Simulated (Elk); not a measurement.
# PtS under changes of volume

One of the cells (18.672 Å³/atom); the others are scaled copies at fixed shape and fractional positions:

```
Pt S
1.0
     3.49446    0.00000    0.00000
     0.00000    3.49446    0.00000
     0.00000    0.00000    6.11629
Pt S
2 2
Cartesian
  0.0000 1.7472 0.0000
  1.7472 0.0000 3.0581
  0.0000 0.0000 1.5291
  0.0000 0.0000 4.5872
```

The cell comes from a database or a generator and needn't be the stable form of this composition.

* Program: Elk 11.2.3 (patched build)
* Functional: PBEsol
* Potentials or basis: APW+lo converged
* rgkmax: 10
* k mesh: 8 × 8 × 5
* Occupations: fermi-dirac, width 0.05 eV
* Spin: no spin polarisation

```tsv
volume (Å³/atom)	energy over the lowest point (meV/atom)	gap on the mesh (eV)
17.552	17.51	0.74
17.925	4.43	0.63
18.298	0.00	0.53
18.672	3.23	0.43
19.045	13.23	0.35
19.419	29.21	0.26
19.792	?	?
```

Task: What does the run at 19.792 Å³/atom give?

Result: Energy over the lowest point 50.47 meV/atom; gap on the mesh 0.19 eV.

Worked out: A Birch-Murnaghan fit of order 3 (a polynomial in V^(-2/3)) to the other rows has its minimum at 18.32 Å³/atom with B0 = V·E''(V) = 160 GPa and B' = 5.1 at fixed shape and positions, which overstates the stiffness. It gives 50.42 meV/atom at 19.792 Å³/atom, against the run's 50.47. A straight line through the other rows of the gap, of slope -4.72 eV per unit of ln V (its deformation potential), extrapolates to 0.16 eV, against the run's 0.19.

Energies are extrapolated to zero smearing.

Caveats: spin-orbit coupling is left out, which moves the levels of the heavy elements; an odd mesh through Γ misses points on the zone boundary, where band edges often lie; some core charge leaks from the spheres.

Time and hardware: 7 timed runs behind this (PBEsol equation of state; inputs of 4 atoms) took 1.7 to 2.1 min of wall time each (median 1.9 min), on 8 threads of Intel Xeon 6975P-C (Granite Rapids). Launch command: `OMP_NUM_THREADS=8 elk`. The hosts were shared with other jobs.
